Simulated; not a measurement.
# ScCu: strain energy, fitted

ScCu, Pm-3m, a = 3.237 Å. The structure is a COD entry; whether it is the stable form wasn't checked. The program: r2SCAN, PAW, 500 eV, Γ-centred 16×16×16 mesh on 2 atoms, Gaussian smearing 0.10 eV; no spin polarisation. Series: equal strain along all axes, cell held, atoms fixed by symmetry; x is the strain in per cent. y is the free energy over the unstrained cell, V0 = 16.959 Å³/atom.

| x (%) | y (meV/atom) |
| --- | --- |
| -3.0 | ? |
| -2.0 | 19.09 |
| -1.0 | 4.53 |
| 0.0 | 0.00 |
| 1.0 | 4.59 |
| 2.0 | 17.47 |
| 3.0 | 37.87 |

Problem. Fit y = c2 x² + c3 x³ to the other rows, turn c2 into a modulus, and predict the missing energy.

Solution. Least squares on the rows shown. y = 4.5525 x² − 0.11253 x³. In eV per unit strain² c2 is 45.53; the stiffness is B for this strain (E = 9/2 B V0 ε², shape held): 2 × 45.53 × 160.2 / (9 × 16.959) = 96 GPa. The unstrained cell keeps some stress along the strain, worth a slope of 0.17 meV/atom per %, which the form leaves out. At x = -3.0 the fit asked for gives 44.01 meV/atom. The run gave 44.66 meV/atom, so the fit is 0.65 meV/atom too low, 1.5 % of the span of the series, against an rms of 0.12 meV/atom on the fitted rows. The row lies outside the fitted range. With a term in x⁴ added, a fit to the same known rows predicts 43.29 meV/atom, further off still.

Run times: 7 of the runs behind this (r2SCAN single point; inputs of 2 atoms) took 10 to 20 s of wall time each (median 12 s), on one thread of Arm Neoverse V2. Launch command: `dft run input.yaml --threads 1 --pin off --max-ram 2560MiB --backend cpu --events-out ev --progress --plain --runs-dir out`. The hosts were shared, so the times are rough. The program was a development build.
